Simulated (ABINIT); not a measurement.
TlCl in ABINIT: convergence with k mesh

Input of the first run (k mesh 1 × 1 × 1); the others differ in this setting and in those tied to it:

The input run.abi:

```
pp_dirpath "./"
pseudos "Tl.GGA_PBE-JTH_sp.xml, Cl.GGA_PBE-JTH.xml"

acell 3*1.0 Angstrom
rprim
     3.8340000000     0.0000000000     0.0000000000
     0.0000000000     3.8340000000     0.0000000000
     0.0000000000     0.0000000000     3.8340000000
ntypat 2
znucl 81 17
natom 2
typat 1 2
xred
     0.0000000000     0.0000000000     0.0000000000
     0.5000000000     0.5000000000     0.5000000000

ecut 680.284656 eV
pawecutdg 47.0
pawxcdev 0

kptopt 1
ngkpt 1 1 1
nshiftk 1
shiftk 0.0 0.0 0.0

ixc 11

nband 9
occopt 3
tsmear 0.05 eV

nstep 100
tolvrs 1.0e-9

iomode 3
prtwf 0
prtden 0
prteig 0
prtebands 0
```

Potentials or basis: JTH PAW PBE v2.0 sp.

Command:

```bash
$ abinit run.abi > log 2>&1
```

Hardware: 1 thread of Arm Neoverse V1, on a shared host.

Q: The values tried are 1 × 1 × 1, 2 × 2 × 2, 3 × 3 × 3, 4 × 4 × 4, 5 × 5 × 5, 6 × 6 × 6, 7 × 7 × 7, 9 × 9 × 9, 10 × 10 × 10, loosest first. From which on does the energy stay within 1 meV/atom of the tightest run that finished?

A: From 5 × 5 × 5 on.

```
      k mesh  energy less the tightest run, at zero smearing (meV/atom)  pressure (GPa)  gap on the mesh (eV)  SCF cycles  CPU time (s)  peak memory (GiB)
   1 × 1 × 1                                                    -141.27            0.33                 8.617          11           3.8                0.1
   2 × 2 × 2                                                     185.06            4.08                 1.948          10           4.3                0.1
   3 × 3 × 3                                                       3.61            1.06                 3.952          10             5                0.1
   4 × 4 × 4                                                       3.97            1.23                 2.057          10           7.2                0.1
   5 × 5 × 5                                                      -0.17            1.12                 2.894          10           7.8                0.1
   6 × 6 × 6                                                       0.19            1.13                 2.062          10            12               0.11
   7 × 7 × 7                                                      -0.03            1.13                 2.522          10            12               0.11
   9 × 9 × 9                                                      -0.01            1.13                 2.351          11            21               0.12
10 × 10 × 10                                                       0.00            1.13                 2.062          11            31               0.13
```

Against the tightest run, the pressure stays within 0.1 GPa from 5 × 5 × 5 on. Not settled before the last step: the gap on the mesh (to 0.01 eV). Meshes of other sizes hit other points, so gaps and Fermi surfaces needn't settle smoothly. The tightest run that finished is the yardstick and may itself not be fully converged.

Caveat, for the tightest run too: spin-orbit coupling is left out, which as a rule narrows the gap of such compounds by several tenths of an eV; this set keeps more shells in the core, which shifts pressures and gaps.
